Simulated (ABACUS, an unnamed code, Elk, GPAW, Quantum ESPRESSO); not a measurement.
The equilibrium volume of PbSe

Symmetry: Fm-3m, No. 225, cubic system. Conventional cell: a = 6.121 Å, b = 6.121 Å, c = 6.121 Å, α = 90.00°, β = 90.00°, γ = 90.00°. Pb (site symmetry m-3m) has 6 Se at 3.06 Å as nearest neighbours. Around Se (site symmetry m-3m) lie 6 Pb at 3.06 Å.

```csv
rung,level,program and potentials,cutoff (eV),k mesh,smearing,task,core time,chip,equilibrium volume (Å³/atom),miss,notes
GGA + dispersion,revPBE+D3(BJ),"unnamed code, all-electron LAPW, scalar-relativistic",-,8 × 8 × 8,fermi-dirac 0.05,relaxation of cell and atoms,6.8 s,AMD EPYC 9R45 Zen 5,28.54,-0.5 %,-
GGA + dispersion,PBE+D3(BJ),"unnamed code, all-electron LAPW, scalar-relativistic",-,8 × 8 × 8,fermi-dirac 0.05,relaxation of cell and atoms,13 s,Intel Xeon 6975P-C Granite Rapids,28.85,+0.6 %,-
GGA + dispersion,BLYP+D3(BJ),"GPAW, PAW data sets generated for this functional",600,6 × 6 × 6,fermi-dirac 0.05,equation of state,-,Intel Xeon 6975P-C Granite Rapids,29.09,+1.5 %,-
GGA + dispersion,OLYP+D3(BJ),"GPAW, PAW data sets generated for this functional",600,6 × 6 × 6,fermi-dirac 0.05,equation of state,-,Intel Xeon 6975P-C Granite Rapids,27.28,-4.8 %,-
GGA + dispersion,PBEsol+D3(zero damping),"GPAW, PAW data sets generated for this functional",600,6 × 6 × 6,fermi-dirac 0.05,equation of state,-,Intel Xeon Platinum 8375C Ice Lake,27.66,-3.5 %,-
GGA,PBEint,"GPAW, PAW data sets generated for this functional",600,6 × 6 × 6,fermi-dirac 0.05,equation of state,-,Intel Xeon Platinum 8375C Ice Lake,28.68,+0.0 %,-
GGA + dispersion,revPBE+D3(zero damping),"GPAW, the program's PAW data sets (release 1.2.1) made for this functional",600,6 × 6 × 6,fermi-dirac 0.05,equation of state,-,Arm Neoverse V1,(a),?,-
GGA,BLYP,"ABACUS, SPMS ONCV 1.0 PBE, plane waves",1184,6 × 6 × 6,fermi-dirac 0.05,relaxation of cell and atoms,-,AMD EPYC 9R45 Zen 5,31.72,+10.6 %,"potentials made for PBE; far from this level's other runs, cause not traced"
GGA,PBEsol,"ABACUS, PseudoDojo NC SR 0.4.1 PBEsol standard, plane waves",1184,8 × 8 × 8,fermi-dirac 0.05,equation of state,-,Intel Xeon 6975P-C Granite Rapids,28.40,-0.9 %,-
LDA,LDA,"Quantum ESPRESSO, PseudoDojo 0.4.1 SR LDA standard",1170,8 × 8 × 8,fermi-dirac 0.05,equation of state,-,Arm Neoverse V2,27.53,-4.0 %,-
GGA,PBEsol,"Elk, all-electron APW+lo, large basis",-,8 × 8 × 8,fermi-dirac 0.05,equation of state,-,Arm Neoverse V2,(b),?,-
GGA,PBE,"Elk, all-electron APW+lo, large basis",-,8 × 8 × 8,fermi-dirac 0.05,equation of state,-,Intel Xeon Platinum 8488C Sapphire Rapids,(c),?,-
```

Times are single runs on shared hosts and different chips, so they are rough; meshes, cutoffs and the tasks' sizes weigh on the time. All rows: no spin polarisation. Smearing widths are in eV. Meshes differ between rows, which moves values too. Meshes are those of the run's cell of 2 atoms unless a note names another. Relaxations start from the cell shown or near it and stop with a little pressure left. Misses use the values as printed. Runs on faulty files, with rough fits or with known faults for this quantity aren't shown. No row holds spin-orbit coupling.

Measured: 28.67 Å³/atom at 298 K (COD entry, doi:10.1107/S0108270187091509). The runs are for a static lattice.

Question: Estimate the values left out from the other rows.

Answer: (a) 29.74 Å³/atom, miss +3.7 %; (b) 28.41 Å³/atom, miss -0.9 %; (c) 30.06 Å³/atom, miss +4.8 %.

Quantum ESPRESSO was version 7.5.
